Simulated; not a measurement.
# CdTe (P6_3mc): equation of state

Aim: energy against volume of CdTe in PBEsol, for its equilibrium volume and stiffness.

All numbers are computed with an electronic-structure code; they aren't measurements. Logs are shortened: lines on timing, memory, paths and dates and some standing lists are left out, and cuts for length are marked.

### 1 The crystal as given

Symmetry: P6_3mc, No. 186, hexagonal system. Conventional cell: a = 4.633 Å, b = 4.633 Å, c = 7.602 Å, α = 90.00°, β = 90.00°, γ = 120.00°. Te (site symmetry 3m) has 4 Cd at 2.84 to 2.85 Å as nearest neighbours. Around Cd (site symmetry 3m) lie 4 Te at 2.84 to 2.85 Å.

Measurements of this composition are mostly on another form, of space group No. 216.

### 2 Equation of state, PBEsol

Potentials or basis: all-electron LAPW, scalar-relativistic.

No new run: the results of the series are fitted here.

What came out:

- Equilibrium volume: 34.19 Å³/atom
- Bulk modulus at fixed shape and positions: 41 GPa
- Pressure derivative of the bulk modulus: 4.8

Energy against volume, from the lowest point:
```tsv
volume (Å³/atom)	energy (meV/atom)
33.214	3.47
33.921	0.00
34.628	0.46
35.334	4.38
36.041	11.40
36.748	21.18
37.454	33.37
```

Caveat: the cell was scaled at fixed shape and fractional positions, which overstates the stiffness of a crystal with free parameters, most of all of layers and chains.

Run time: the PBEsol equation of state behind this (4 atoms in its input) took 4.5 min on 2 threads of Arm Neoverse V1. The host was shared, so the time is rough. The program was a development build.
